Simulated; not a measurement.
## Hf3N2: a faulty run and its cure

The input below was meant for crystalline Hf3N2, with PBEsol, plane waves and PAW.

```yaml
crystal:
  lattice:
    - [0.843524044, 0.4870088339, 4.2150438692]
    - [-0.843524044, 0.4870088339, 4.2150438692]
    - [0.0, -0.9740176678, 4.2150438692]
  atoms:
    - { symbol: Hf, position: [0.999074, 0.999074, 0.999074] }
    - { symbol: Hf, position: [0.776915, 0.776915, 0.776915] }
    - { symbol: Hf, position: [0.222894, 0.222894, 0.222894] }
    - { symbol: "N", position: [0.387516, 0.387516, 0.387516] }
    - { symbol: "N", position: [0.502501, 0.502501, 0.502501] }
basis:
  ecutwfc: 420
kpoints:
  mp_grid: { grid: [12, 12, 12] }
hamiltonian:
  xc: pbesol
scf:
  occupations: { method: gaussian, width: 0.1 }
  max_iter: 97
output:
  forces: true
  stress: true
  eigenvalues: true
```

Command:

```bash
dft run input.yaml --threads 1 --pin off --max-ram 2560MiB --backend cpu --events-out ev --progress --plain --runs-dir out
```

From the log (HF is the Harris–Foulkes energy, dr2 the density residual in eV):

```text
Pseudopotential: Hf, paw, valence charge 26, recommended cutoff 420 eV (normal)
Pseudopotential: N, paw, valence charge 5, recommended cutoff 420 eV (normal)
Crystal: 5 atoms, lattice volume = 10.389 Å³
Basis set: ecut = 420 eV, 195 PW (Γ), FFT grids on a1−a3, a2−a3, a3, exchange–correlation on 30×30×60 points (8 copies of the dense FFT grid, shifted against one another)
Bands: 53, of which v1, the nominal top of the filled ones, is band 44 counted from 1 (43 counted from 0)
Symmetry: 6 space group operations
Space group: R3m (ITA 160), of the structure as read, at distance tolerance 2.2e-5 Å
k-points: 189 of 1728 (time reversal used)
PAW frozen core: Hf, regenerated for the run's functional, and the local potential with it (the file was generated under x = pbe(κ = 0.804, μ = 0.2195), c = pbe(β = 0.0667))
PAW frozen core: N, regenerated for the run's functional, and the local potential with it (the file was generated under x = pbe(κ = 0.804, μ = 0.2195), c = pbe(β = 0.0667))
Initial density: superposition of atomic densities, corrected by the library's trained network
SCF iter   1: HF=-47364.498917 eV  Δρ=3.78e0  dr2=3.79e3
SCF iter   2: HF=-47712.037505 eV  Δρ=4.42e0  dr2=2.09e3
SCF iter   3: HF=-47171.317819 eV  Δρ=1.90e0  dr2=2.60e2
SCF iter   4: HF=-46918.072046 eV  Δρ=8.37e-1  dr2=4.33e1
   ...
SCF iter  13: HF=-46908.467512 eV  Δρ=2.10e-4  dr2=4.81e-6
SCF iter  14: HF=-46908.467510 eV  Δρ=8.60e-5  dr2=2.56e-7
SCF iter  15: F=-46908.467511 eV  HF=-46908.467511 eV  Δρ=2.50e-5  dr2=8.19e-8
SCF 1 converged in 15 iterations: F = -46908.467511 eV  dr2 = 8.19e-8
SCF converged after 15 iterations
Free energy (F): -46908.467511 eV
E sigma→0 (E₀):  -46908.465835 eV
Entropy (-TS):   -0.003352 eV (-0.670 meV/atom)
Fermi energy:    145.202105 eV
--- Forces (eV/Å), atoms counted from 1 ---
  atom   1  Hf     0.00000000     0.00000000  -192.58438185
  atom   2  Hf     0.00000000    -0.00000000    20.20981892
  atom   3  Hf     0.00000000    -0.00000000   187.54070994
  atom   4  N      0.00000000     0.00000000    -5.73383049
  atom   5  N      0.00000000     0.00000000    -9.43212250
--- Stress (GPa, compression-positive) ---
    20650.544294       0.000000       0.000000
        0.000000   20650.544294      -0.000000
        0.000000      -0.000000   20440.701676
  P = ⅓ Tr σ = 20580.5968 GPa (205805.968 kbar)
```

Question: The run converged, but its numbers aren't those of the intended crystal and state. Why?

Answer: The fault is lattice vectors converted from bohr twice. Every length is 0.529 of its true value, so the cell is crushed to 15 % of its volume. The cure is the vectors in angstrom.

Fix (which also takes the iteration limit of the reference run):

```diff
 crystal:
   lattice:
-    - [0.843524044, 0.4870088339, 4.2150438692]
-    - [-0.843524044, 0.4870088339, 4.2150438692]
-    - [0.0, -0.9740176678, 4.2150438692]
+    - [1.594030058, 0.9203136831, 7.9652816906]
+    - [-1.594030058, 0.9203136831, 7.9652816906]
+    - [0.0, -1.8406273662, 7.9652816906]
 scf:
-  max_iter: 97
```

The mended run converges, with a largest force of 0.286 eV/Å, a pressure of -6.14 GPa. The faulty run's energy lay 130 eV per atom higher.

The mended run took 86 s on 1 thread of Arm Neoverse V2, on a shared host, peak memory 0.69 GiB.